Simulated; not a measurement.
# GeF4: the cost of one run

Program: an electronic-structure code. Level of theory: DFT PBE+D3(BJ), scalar-relativistic, plane waves, PAW. These are calculated values, not measurements.

### 1 The system as given

Symmetry: I-43m, No. 217, cubic system. Conventional cell: a = 5.579 Å, b = 5.579 Å, c = 5.579 Å, α = 90.00°, β = 90.00°, γ = 90.00°. Around Ge (site symmetry -43m) lie 4 F at 1.71 Å. F (site symmetry 3m) is surrounded by 1 Ge at 1.71 Å.

Structure file:

```xyz
5
Lattice="-2.7895 2.7895 2.7895 2.7895 -2.7895 2.7895 2.7895 2.7895 -2.7895" Properties=species:S:1:pos:R:3 pbc="T T T"
Ge    0.0000    0.0000    0.0000
F     0.9889    0.9889    0.9889
F    -1.8006    1.8006    1.8006
F     1.8006    1.8006   -1.8006
F     1.8006   -1.8006    1.8006
```

It is the result of an earlier relaxation at this level (volume 17.36 Å³/atom; gap on the mesh: 5.48 eV).

### 2 The same geometry with r2SCAN

File input.yaml:

```yaml
crystal:
  lattice:
    - [-2.7894993653, 2.7894993653, 2.7894993653]
    - [2.7894993653, -2.7894993653, 2.7894993653]
    - [2.7894993653, 2.7894993653, -2.7894993653]
  atoms:
    - { symbol: Ge, position: [0.0, 0.0, 0.0] }
    - { symbol: F, position: [0.3545248618, 0.3545248618, 0.3545248618] }
    - { symbol: F, position: [0.6454751382, 0.0, 0.0] }
    - { symbol: F, position: [0.0, 0.0, 0.6454751382] }
    - { symbol: F, position: [0.0, 0.6454751382, 0.0] }
basis:
  ecutwfc: 500
kpoints:
  mp_grid: { grid: [6, 6, 6] }
  band_path:
    path:
      - [[0.0, 0.0, 0.0], [0.5, -0.5, 0.5], [0.0, 0.0, 0.5], [0.0, 0.0, 0.0], [0.25, 0.25, 0.25], [0.5, -0.5, 0.5]]
      - [[0.25, 0.25, 0.25], [0.0, 0.0, 0.5]]
    npoints: 14
hamiltonian:
  xc: r2scan
scf:
  occupations: { method: gaussian, width: 0.02 }
output:
  forces: true
  stress: true
  eigenvalues: true
  populations: true
  dos: { projected: true, de: 0.02, nscf_kmesh: { grid: [9, 9, 9] } }
  bader: true
```

What time and memory should one allow on 1 thread of an Arm CPU, shared host?

About 72 s, with a peak of 0.51 GiB.
